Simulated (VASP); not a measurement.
The system is TiNi.

```
CELL_PARAMETERS angstrom
2.98807 0.00000 0.00000
0.00000 2.98807 0.00000
0.00000 0.00000 2.98807
ATOMIC_POSITIONS crystal
Ni 0.00000 0.00000 0.00000
Ti 0.50000 0.50000 0.50000
```

The cell comes from a database or a generator and needn't be the stable form of this composition.

```yaml
Program: VASP 6.6.1
Task: single point
Functional: PBE
Potentials_or_basis: VASP PAW PBE potentials, release 64 (Ni, Ti_sv)
Cutoff: 520 eV
k_mesh: 9 × 9 × 9
Occupations: fermi-dirac, width 0.05 eV
Spin: collinear spin, ferromagnetic start
Starting_moments: "[1.0, 1.0] μB"
```

On this cell: pressure 3.6 GPa; largest force zero by symmetry; net moment 0.00 μB per cell; band gap on the k mesh none (metal or under the smearing width).

The same run follows on a disturbed copy (atoms moved at random, drawn with an rms of 0.05 Å):

```
CELL_PARAMETERS angstrom
2.98807 0.00000 0.00000
0.00000 2.98807 0.00000
0.00000 0.00000 2.98807
ATOMIC_POSITIONS crystal
Ni 0.98114 0.00126 0.98664
Ti 0.50187 0.49515 0.50955
```

Task: What changes?

Result: The energy (extrapolated to zero smearing) moves by +9.8 meV/atom; pressure 4.0 GPa; largest force 0.413 eV/Å; net moment 0.00 μB per cell; band gap on the k mesh none (metal or under the smearing width).

Forces in eV/Å, atoms in the order of the input:
```
Ni   0.272 -0.081  0.300
Ti  -0.272  0.081 -0.300
```

Stress tensor (GPa, compression positive):
```
 4.01 -0.04  0.14
-0.04  4.17 -0.04
 0.14 -0.04  3.97
```

Of two timed runs behind this (PBE single point; inputs of 2 atoms), the shorter took 22 s of wall time and the longer 4.4 min, on one MPI rank of AMD EPYC 9R45 (Zen 5). Launch command: `mpirun -np 1 vasp_std > vasp.out`. The hosts were shared with other jobs.
